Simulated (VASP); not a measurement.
Here is a VASP 6.6.1 calculation.

Contents of INCAR:

```
PREC = Accurate
ENCUT = 520
EDIFF = 1E-6
ISMEAR = 0
SIGMA = 0.05
LREAL = F
LASPH = T
NELM = 100
ALGO = Fast
ISIF = 2
LWAVE = F
LCHARG = F
NBANDS = 24
```

Contents of KPOINTS:

```
Automatic mesh
0
Gamma
  4 4 4
```

Contents of POSCAR:

```
CsI
1.0
    5.5254198900      0.0000000000      0.0000000000
    0.0000000000      7.8330533400      0.0000000000
    0.0000000000      0.0000000000      5.4913686400
Cs I
2 2
Direct
    0.0000000000      0.0000000000      0.2418158700
    0.5000000000      0.5000000000      0.7581841300
    0.0000000000      0.5000000000      0.2623462500
    0.5000000000      0.0000000000      0.7376537500
```

Potentials or basis: VASP PAW LDA potentials, release 64 (Cs_sv, I).

Run with:

```bash
$ cat potpaw_LDA.64/Cs_sv/POTCAR potpaw_LDA.64/I/POTCAR > POTCAR
$ mpirun -np 1 vasp_std > vasp.out
```

Task: What does it give for the pressure?

Result: -1.2 GPa.

Task: Predict the largest force.

Result: 0.025 eV/Å.

Task: Predict the band gap on the k mesh.

Result: 3.54 eV.

Forces on the atoms (eV/Å):
```
Cs   0.000  0.000  0.002
Cs   0.000  0.000 -0.002
I    0.000  0.000 -0.025
I    0.000  0.000  0.025
```

Caveat: spin-orbit coupling is left out, which moves the levels of the heavy elements. A k mesh can miss the band edges.

Time and hardware: the LDA single point behind this (4 atoms in its input) needed 1.8 min of wall time on one MPI rank of Intel Xeon Platinum 8375C (Ice Lake). The host was shared, so the time is rough.
